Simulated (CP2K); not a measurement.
TlBiSe2:

```xyz
4
Lattice="7.9778 0.0000 0.0000 6.8284 4.1252 0.0000 6.8284 1.9025 3.6603" Properties=species:S:1:pos:R:3 pbc="T T T"
Bi    0.0000    0.0000    0.0000
Tl   10.8173    3.0139    1.8302
Se    5.6509    1.5744    0.9561
Se   15.9837    4.4533    2.7043
```

The cell comes from a database or a generator and needn't be the stable form of this composition.

Base run:

| Quantity | Value |
| --- | --- |
| Program | CP2K 2026.2 |
| Functional | vdW-DF2 |
| Potentials or basis | POTENTIAL_UZH Bi GTH-PBE-q5, Tl GTH-PBE-q13, Se GTH-PBE-q6; TZVP-MOLOPT-PBE-GTH basis |
| Density cutoff | 9184 eV |
| k mesh | 7 × 7 × 7 |
| Occupations | fermi-dirac, width 0.05 eV |
| Spin | no spin polarisation |

Its results: band gap on the k mesh 0.32 eV, direct; pressure 5.3 GPa; largest force 0.318 eV/Å.

Question: After a change of settings the same cell gave: band gap on the k mesh 0.09 eV, direct; pressure -1.0 GPa; largest force 0.347 eV/Å. Which change was it?
A. functional from vdW-DF2 to LDA
B. functional from vdW-DF2 to AM05
C. functional from vdW-DF2 to OLYP
D. functional from vdW-DF2 to TASK

Answer: A.

Caveats: the potentials were made for another functional, which shifts forces and pressure; spin-orbit coupling is left out, which as a rule narrows the gap of such compounds by several tenths of an eV; an odd mesh through Γ misses points on the zone boundary, where band edges often lie; the basis of atomic orbitals isn't converged, which shifts pressures, moduli and gaps.

Runs at the PBE level aren't shown here.

Run times: 6 timed runs behind this (inputs of 4 atoms) needed 2.3 to 5.7 min of wall time each (median 2.6 min), on one thread of Arm Neoverse V2. Launch command: `OMP_NUM_THREADS=1 cp2k.psmp -i tlbise2_charges.inp -o tlbise2_charges.out`. The hosts were shared, so the times are rough.
